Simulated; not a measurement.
## PbO (Litharge): single point with HSE06 form with a typed share of exact exchange

Crystal: PbO (Litharge).

```
Pb O
1.0
     3.99000    0.00000    0.00000
     0.00000    3.99000    0.00000
     0.00000    0.00000    5.01000
Pb O
2 2
Direct
  0.50000 0.00000 0.76000
  0.00000 0.50000 0.24000
  0.50000 0.50000 0.00000
  0.00000 0.00000 0.00000
```

| Property | Result |
| --- | --- |
| Program | unnamed code |
| Task | single point |
| Functional | HSE06 form with a typed share of exact exchange |
| Potentials or basis | built-in PAW |
| Cutoff | 420 eV (not typed: the program's choice for these potentials) |
| k mesh | 4 × 4 × 3 |
| Occupations | fermi-dirac, width 0.05 eV |
| Spin | no spin polarisation |
| Screening (1/Å) | 0.2 |
| Share of exact exchange | 0.3 |

* Pressure: -1.6 GPa
* Largest force: 0.770 eV/Å
* Band gap on the k mesh: 1.97 eV, indirect (least direct gap 3.47 eV)

Forces on the atoms (eV/Å):
```
Pb   0.000  0.000  0.770
Pb   0.000  0.000 -0.770
O    0.000  0.000  0.000
O    0.000  0.000  0.000
```

Levels at points of the mesh, in eV from the valence-band top:
| k point | band 17 | band 18 | band 19 | band 20 | band 21 | band 22 | band 23 | band 24 |
| --- | --- | --- | --- | --- | --- | --- | --- | --- |
| (0.00, 0.00, 0.00) | -2.27 | -2.18 | -2.18 | 0.00 | 3.50 | 6.71 | 6.71 | 6.79 |
| (0.00, -0.50, 0.00) | -3.64 | -3.64 | -1.97 | -1.97 | 4.43 | 4.43 | 7.94 | 7.94 |
| (-0.50, -0.50, 0.00) | -1.89 | -1.89 | -1.51 | -1.51 | 1.97 | 1.97 | 6.34 | 6.34 |

Run time: 17 s on 1 × NVIDIA H100 80GB HBM3 with 2 threads of AMD EPYC 7R13 Processor (Zen 3), on a shared host, peak memory 2 GiB.

Caveat: odd divisions of the mesh miss points on the zone boundary, where band edges often lie, so the gap on the mesh can be too wide; spin-orbit coupling is left out, which as a rule narrows the gap of such compounds by several tenths of an eV; the PAW data sets come from PBE, with cores solved anew for the run's functional, which leaves a small shift of forces and pressure; the thresholds are loose for stress. A k mesh can miss the band edges.
